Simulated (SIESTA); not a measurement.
The system is BP.

```
P B
1.0
     3.18832    0.00000    0.00000
    -1.59416    2.76116    0.00000
     0.00000    0.00000    5.29007
P B
2 2
Direct
  0.33333 0.66667 0.37459
  0.66667 0.33333 0.87459
  0.33333 0.66667 0.00041
  0.66667 0.33333 0.50041
```

Measurements of this composition are mostly on another form, of space group No. 216.

Base run:

- Program: SIESTA 5.4.2
- Functional: LDA
- Potentials or basis: PseudoDojo 0.4 standard (LDA files)
- Basis: DZP (energy shift 0.003 Ry)
- Grid cutoff: 500 Ry
- Energy shift: 0.003 Ry
- k mesh: 10 × 10 × 5
- Occupations: fermi-dirac, width 0.05 eV
- Spin: no spin polarisation

Its results: band gap on the k mesh 1.12 eV, indirect (least direct gap 2.76 eV); pressure -1.7 GPa; largest force 0.017 eV/Å.

Problem. The run is repeated on the same cell with these changes: functional from LDA to PBEsol; potentials or basis from PseudoDojo 0.4 standard (LDA files) to PseudoDojo 0.4 standard (PBEsol files). What comes out?

Solution. Band gap on the k mesh 1.07 eV, indirect (least direct gap 2.72 eV); pressure 2.1 GPa; largest force 0.031 eV/Å.

Caveats: the mesh misses the band edges, which the band path finds closer together; the basis of atomic orbitals isn't converged, which shifts pressures, moduli and gaps.

Wall time of the runs with 4 atoms in the input: LDA band structure, 66 s; PBEsol band structure, 69 s. They ran on one thread of Arm Neoverse V1. Launch command of the longer: `siesta < BP.fdf > BP.out 2>&1`. The times give a sense of scale, and aren't a controlled comparison. The hosts were shared, so the times are rough.
